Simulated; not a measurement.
# CaSe: the effect of functional

Crystal: CaSe.

```
Se Ca
1.0
     0.00000    3.01398    3.01398
     3.01398    0.00000    3.01398
     3.01398    3.01398    0.00000
Se Ca
1 1
Direct
  0.50000 0.50000 0.50000
  0.00000 0.00000 0.00000
```

The cell isn't the ideal one: volume scaled by 1.06.

Alike in all runs:

```yaml
Program: an electronic-structure code
Task: single point
Potentials_or_basis: all-electron LAPW, scalar-relativistic
Cutoff: 162 eV (chosen from the basis error)
Basis_error_allowed: 0.001 eV/atom
k_mesh: 8 × 8 × 8
Occupations: fermi-dirac, width 0.05 eV
Spin: no spin polarisation
```

```csv
functional,gap on the mesh (eV),pressure (GPa)
LDA,?,?
PBEsol,2.07,-3.5
r2SCAN,2.62,-2.2
```

**Question.** What does the run with functional LDA give?

**Answer.** gap on the mesh 2.00 eV; pressure -5.4 GPa.

A k mesh can miss the band edges.

Timing: 3 timed runs behind this (inputs of 2 atoms) took 5.2 to 7.6 s of wall time each, on one thread of Arm Neoverse V1. The hosts were shared, and the program was a development build.
